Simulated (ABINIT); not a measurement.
# NbAl3 (I4/mmm) in ABINIT: settings compared, part 2 of 2

ABINIT 10.8.3 (patched build).

## Step 4: Relaxation of cell and atoms, PBE

run.py

```python
import json, os
import numpy as np
from ase.constraints import FixSymmetry
from ase.optimize import BFGS
from ase.filters import FrechetCellFilter
from ase.units import GPa
from ase.calculators.abinit import Abinit, AbinitProfile
from ase import Atoms

atoms = Atoms(['Nb', 'Al', 'Al', 'Al'],
              cell=[[-1.9169829227, 1.9169829227, 4.2924503537], [1.9169829227, -1.9169829227, 4.2924503537], [1.9169829227, 1.9169829227, -4.2924503537]],
              scaled_positions=[[0.0, 0.0, 0.0], [0.25, 0.75, 0.5], [0.75, 0.25, 0.5], [0.5, 0.5, 0.0]],
              pbc=True)

profile = AbinitProfile(command='abinit', pp_paths=[os.path.abspath('pseudos')])
params = dict(
    pps='pawxml', xc='PBE',
    chksymtnons=0,
    tolsym=1e-05,
    ecut=435.3822,
    pawecutdg=870.7644,
    pawxcdev=0,
    kptopt=1,
    ngkpt=[6, 6, 6],
    nshiftk=1,
    shiftk=[0.0, 0.0, 0.0],
    ixc=11,
    nband=15,
    occopt=3,
    tsmear=0.05,
    nstep=100,
    tolvrs=1e-09,
    prtwf=0,
    prtden=0,
    ecutsm=0.5,
)

atoms.calc = Abinit(profile=profile, directory='run', **params)
atoms.set_constraint(FixSymmetry(atoms, symprec=1e-4))
opt = BFGS(FrechetCellFilter(atoms), trajectory='opt.traj')
converged = opt.run(fmax=0.05, steps=30)
print('converged', converged)
print('cell (A)', np.round(atoms.cell[:], 5).tolist())
energy = atoms.get_potential_energy()
forces = atoms.get_forces()
stress = atoms.get_stress()
print(f'energy {energy:.6f} eV')
print('forces (eV/A)')
print(np.round(forces, 5))
print('stress (GPa, Voigt, tension positive)', np.round(stress / GPa, 4))
json.dump(dict(energy=energy, forces=forces.tolist(), stress=stress.tolist(), cell=atoms.cell.tolist(), frac=atoms.get_scaled_positions(wrap=False).tolist()), open('results.json', 'w'))
```

Potentials or basis: JTH PAW PBE v2.0.

The run is started by

```console
$ python run.py
```

The log of the run:

```text
Step          Energy          fmax
BFGS:    0    -1739.017258        0.188337
BFGS:    1    -1739.019074        0.161705
BFGS:    2    -1739.022654        0.007179
converged True
cell (A) [[-1.92623, 1.92623, 4.31314], [1.92623, -1.92623, 4.31314], [1.92623, 1.92623, -4.31314]]
energy -1739.022654 eV
forces (eV/A)
[[0. 0. 0.]
 [0. 0. 0.]
 [0. 0. 0.]
 [0. 0. 0.]]
stress (GPa, Voigt, tension positive) [ 0.0104  0.0104 -0.0719 -0.     -0.     -0.    ]
```

abinit.in:

```text
chksymtnons 0
ecut 435.3822 eV
ecutsm 0.5
ixc 11
kptopt 1
natom 4
nband 15
ngkpt
6 6 6
nshiftk 1
nsppol 1
nstep 100
occopt 3
pawecutdg 870.7644 eV
pawxcdev 0
prtden 0
prtwf 0
shiftk
0.0 0.0 0.0
tolsym 1e-05
tolvrs 1e-09
tsmear 0.05 eV
#Definition of the unit cell
acell
1.00000000000000 1.00000000000000 1.00000000000000 Angstrom
rprim
-1.92622905730957 1.92622905730957 4.31313858199387
1.92622905730957 -1.92622905730957 4.31313858199387
1.92622905730957 1.92622905730957 -4.31313858199387
chkprim 0 # Allow non-primitive cells
#Definition of the atom types
ntypat 2
znucl 13 41
#Enumerate different atomic species
typat
 2 1 1 1
pseudos "./pseudos/Al.GGA_PBE-JTH.xml,
./pseudos/Nb.GGA_PBE-JTH.xml"
#Definition of the atoms
xcart
0.00000000000000 0.00000000000000 0.00000000000000
3.64004537394413 0.00000000000000 4.07532533137453
0.00000000000000 3.64004537394413 4.07532533137453
0.00000000000000 0.00000000000000 8.15065066274905
chkexit 1 # abinit.exit file in the running directory terminates after the current SCF
```

abinit.abo:

```text
.Version 10.8.3 of ABINIT
 Symmetries : space group I4/m m m (#139); Bravais tI (body-center tetrag.)
================================================================================
 Values of the parameters that define the memory need of the present run
     intxc =       0    ionmov =       0      iscf =      17    lmnmax =      18
     lnmax =       6     mgfft =      36  mpssoang =       3    mqgrid =    3001
     natom =       4  nloc_mem =       2    nspden =       1   nspinor =       1
    nsppol =       1      nsym =      16    n1xccc =       1    ntypat =       2
    occopt =       3   xclevel =       2
       mpw =        1339          nfft =       46656          nkpt =          30
 PAW method is used; the additional fine FFT grid is defined by:
   mgfftf=        50    nfftf =    125000
[... 279 lines left out ...]
                      -1.7093579202E-29  5.5262918496E-30 -2.0687798491E-30
                       3.0611322501E-30 -1.7337386195E-30  5.9280826086E-31
            rprim     -1.9262290573E+00  1.9262290573E+00  4.3131385820E+00
                       1.9262290573E+00 -1.9262290573E+00  4.3131385820E+00
                       1.9262290573E+00  1.9262290573E+00 -4.3131385820E+00
           strten      3.5259985767E-07  3.5259985767E-07 -2.4430224307E-06
                       0.0000000000E+00  0.0000000000E+00  0.0000000000E+00
           xangst      0.0000000000E+00  0.0000000000E+00  0.0000000000E+00
                       1.9262290573E+00 -1.1750094465E-16  2.1565692910E+00
                      -1.0692719251E-16  1.9262290573E+00  2.1565692910E+00
                       0.0000000000E+00  0.0000000000E+00  4.3131385820E+00
             xred      0.0000000000E+00  0.0000000000E+00  0.0000000000E+00
                       2.5000000000E-01  7.5000000000E-01  5.0000000000E-01
                       7.5000000000E-01  2.5000000000E-01  5.0000000000E-01
                       5.0000000000E-01  5.0000000000E-01  0.0000000000E+00
 Calculation completed.
```

Wall time 86 s (1 thread of Intel Xeon Platinum 8375C at 2.90GHz (Ice Lake), shared host); peak memory 0.13 GiB.

Results:

```
Free energy                                           : -1739.0232 eV
Relaxed volume                                        : 16.00 Å³/atom
Relaxed cell                                          : a = 5.101 Å, b = 5.101 Å, c = 5.101 Å, α = 135.63°, β = 135.63°, γ = 64.55°
Space group after relaxing (to 0.05 Å)                : I4/mmm (No. 139)
Energy gained by relaxing                             : 1.3 meV/atom
Ionic steps                                           : 3
Pressure after relaxing                               : 0.0 GPa
Band gap on the k mesh                                : none (metal or under the smearing width)
Valence electrons inside the program's atomic spheres : Nb 10.22; Al 0.77, 0.79
```

Step by step:
| step | energy change (eV) | largest force (eV/Å) | pressure (GPa) | volume (Å³) |
| --- | --- | --- | --- | --- |
| 1 | 0.0000 | 0.0000 | 1.91 | 63.10 |
| 2 | -0.0018 | 0.0000 | 1.64 | 63.22 |
| 3 | -0.0054 | 0.0000 | 0.02 | 64.01 |

Final structure:
```cif
data_structure
_symmetry_space_group_name_H-M 'P 1'
_symmetry_Int_Tables_number 1
_cell_length_a 5.1014
_cell_length_b 5.1014
_cell_length_c 5.1014
_cell_angle_alpha 135.631
_cell_angle_beta 135.631
_cell_angle_gamma 64.552
_cell_volume 64.01
loop_
_atom_site_label
_atom_site_type_symbol
_atom_site_fract_x
_atom_site_fract_y
_atom_site_fract_z
_atom_site_occupancy
Nb1 Nb 0.00000 0.00000 0.00000 1
Al1 Al 0.25000 0.75000 0.50000 1
Al2 Al 0.75000 0.25000 0.50000 1
Al3 Al 0.50000 0.50000 0.00000 1
```

Caveat: the k mesh is coarse (spacing up to 0.39 Å⁻¹), so the values aren't converged; the log and the count of SCF iterations are those of the last ABINIT call alone.

## Step 5: The runs side by side

| level | potentials or basis | k mesh | cell freedom (optcell) | optimiser (ionmov) | force stop (Ha/bohr) | optimiser | force threshold (eV/Å) | mesh quality | gap on the mesh (eV) | pressure (GPa) | relaxed volume (Å³/atom) |
| --- | --- | --- | --- | --- | --- | --- | --- | --- | --- | --- | --- |
| LDA | JTH PAW LDA v2.0 | 10 × 10 × 10 | 2 | 22 | 5e-05 | - | - | not flagged | none | 0.0 | 15.29 |
| PBEsol | JTH PAW PBE v2.0 | 8 × 8 × 8 | 2 | 22 | 5e-05 | - | - | not flagged | none | 0.0 | 15.69 |
| PBE | JTH PAW PBE v2.0 | 6 × 6 × 6 | - | - | - | BFGS | 0.05 | coarse | none | 0.0 | 16.00 |

Alike in all rows: task relaxation of cell and atoms; no spin polarisation; cell relaxed; cutoff (eV) 435; smearing fermi-dirac 0.05 eV.

Caveats: some runs use coarse meshes; the PAW data sets were made with another functional, which shifts forces and pressure a little (some runs).

Absolute energies hang on the potentials; compare differences alone.
